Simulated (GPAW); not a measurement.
Runs of GPAW 26.7.0 on CdS (Greenockite). The structure is hexagonal, space group P6_3mc (No. 186). The conventional cell has a = 4.150 Å, b = 4.150 Å, c = 6.737 Å, α = 90.00°, β = 90.00°, γ = 120.00°. Cd (site symmetry 3m) is surrounded by 4 S at 2.53 to 2.54 Å. S (site symmetry 3m) has 4 Cd at 2.53 to 2.54 Å as nearest neighbours. 

| task | level | potentials or basis | cell | k mesh | cutoff (eV) | smearing | maxiter | optimizer | fmax | max steps | data set | mesh quality | gap on the mesh (eV) | pressure (GPa) | relaxed volume (Å³/atom) | largest force (eV/Å) |
| --- | --- | --- | --- | --- | --- | --- | --- | --- | --- | --- | --- | --- | --- | --- | --- | --- |
| relaxation of cell and atoms | PW91 | PAW data sets generated in the run's folder for this functional, pw | relaxed | 5 × 5 × 3 | 600 | fermi-dirac 0.05 eV | 150 | FIRE | 0.02 eV/Å | 40 | - | not flagged | 1.07 | -0.1 | 25.88 | 0.01 |
| single point | PBE | GPAW PAW data sets (gpaw-data 1.2.1), newer versions, pw | as given | 6 × 6 × 3 | 500 | fermi-dirac 0.05 eV | 80 | - | - | - | S v3 | not flagged | 1.18 | 1.6 | - | (b) |
| relaxation of cell and atoms | BP86 | PAW data sets generated in the run's folder for this functional, pw | relaxed | 5 × 5 × 3 | 600 | fermi-dirac 0.05 eV | 150 | BFGS | 0.02 eV/Å | 40 | - | not flagged | (a) | 0.0 | 26.02 | 0.01 |
| Born charges | AM05 | PAW data sets generated in the run's folder for this functional, pw | relaxed | 4 × 4 × 2 | 510 | fermi-dirac 0.01 eV | 150 | - | - | - | - | coarse | 1.18 | 0.0 | - | - |

Alike in all rows: no spin polarisation.

Q: Fill in the values left out.

A: (a) 1.01; (b) 0.07.

Caveats: some runs use coarse meshes; an odd mesh through Γ misses points on the zone boundary, where band edges often lie (some runs); the real-space grid changes only in steps as the cell moves (some runs); the cutoff is short for stress and forces, so pressures can be off by a GPa or more (some runs); the LO-TO splitting is left out (some runs).

A k mesh can miss the band edges, and the runs leave out spin-orbit coupling on Cd.

Not every run made on this cell is shown here.

Time and hardware: 4 timed runs behind this (inputs of 4 atoms) took 22 s to 5.9 min of wall time each, on one thread of various Arm Neoverse and Intel Xeon processors. Among them: PBE single point, 22 s; BP86 cell relaxation, 2 min; PW91 cell relaxation, 5.9 min. Each time covers all that its run computed. The hosts were shared, so the times are rough.
